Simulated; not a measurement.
Here is a calculation.

input.yaml

```yaml
crystal:
  lattice:
    - [3.80620475, 0.0, 0.0]
    - [0.0, 3.80620475, 0.0]
    - [0.0, 0.0, 3.80620475]
  atoms:
    - { symbol: W, position: [0.0, 0.0, 0.0] }
    - { symbol: O, position: [0.5, 0.0, 0.0] }
    - { symbol: O, position: [0.0, 0.5, 0.0] }
    - { symbol: O, position: [0.0, 0.0, 0.5] }
hamiltonian:
  xc: rpbe
  pseudopotentials: { kind: paw }
kpoints:
  mp_grid: { grid: [7, 7, 7] }
scf:
  occupations: { method: fermi_dirac, width: 0.05 }
output:
  forces: true
  stress: true
  eigenvalues: true
relax:
  f_tol: 0.01
  max_steps: 40
  cell: { stress_tol: 0.05 }
```

Potentials or basis: built-in PAW.

Launch:

```bash
$ dft run input.yaml --threads 2 --pin off --max-ram 5632MiB --backend cpu --events-out ev --progress --plain --runs-dir out
```

Problem. Estimate the space group after relaxing (to 0.05 Å).

Solution. Pm-3m (No. 221).

Problem. Predict the band gap on the k mesh.

Solution. 0.70 eV, indirect (least direct gap 1.65 eV).

Step by step:
| step | energy change (eV) | largest force (eV/Å) | volume (Å³) |
| --- | --- | --- | --- |
| 1 | 0.0000 | 0.0000 | 55.14 |
| 2 | -0.0296 | 0.0000 | 56.87 |
| 3 | -0.0300 | 0.0000 | 56.78 |
| 4 | -0.0369 | 0.0000 | 56.78 |
| 5 | -0.0367 | 0.0000 | 56.83 |
| 6 | -0.0369 | 0.0000 | 56.83 |

Caveat: odd divisions of the mesh miss points on the zone boundary, where band edges often lie, so the gap on the mesh can be too wide; the plane-wave basis is chosen anew once the cell has moved, so the energies of steps on either side of that aren't comparable; spin-orbit coupling is left out, which moves the levels of the heavy elements; the PAW data sets come from PBE, with cores solved anew for the run's functional, which leaves a small shift of forces and pressure. A k mesh can miss the band edges.
